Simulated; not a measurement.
A crystal relaxed with r2SCAN has space group Cmcm (No. 63) and a = 5.624 Å, b = 8.569 Å, c = 6.214 Å.

```csv
atom,site,x,y,z
Li,4c,0.5000,0.6623,0.7500
Xx,4b,0.5000,0.0000,0.5000
V,4c,0.5000,0.3545,0.7500
O,8f,0.5000,0.2410,0.9703
O,8g,0.7553,0.0198,0.2500
```

With r2SCAN the valence top lies at Y and the conduction bottom at Γ, 3.80 eV higher; the smallest vertical gap, at Y, is 3.96 eV. PBE gives an indirect gap of 3.45 eV, from Y to Γ; the least direct gap is 3.63 eV at Y. Meshes: r2SCAN 6×6×4, PBE 6×6×4. r2SCAN's ε∞ is 3.4, 3.5 and 3.4 along x, y and z.

Q: Which element is Xx?
A. Hg
B. Cd
C. Be
D. Mg

A: D. Xx is Mg: LiMgVO4 (Cmcm) from a database of computed structures. Li has 4 O at 1.93–2.08 Å; Mg has 6 O at 2.07–2.12 Å; V has 4 O at 1.68–1.75 Å; O has 1 V at 1.68 Å and 1 Li at 1.93 Å and 1 Mg at 2.07 Å; O has 1 V at 1.75 Å and 1 Li at 2.08 Å and 2 Mg at 2.12 Å.

(Simulation; spin polarisation is off.)

For a response run the program warns that the ground state's bands aren't all converged, so ε∞ carries an extra error.

Time and hardware: 5 timed runs behind this (inputs of 14 atoms) needed 25 to 85 s of wall time each (median 68 s), on one NVIDIA H100 GPU, with 2 threads of AMD EPYC 7R13 (Zen 3). The hosts were shared with other jobs. The program was a development build.
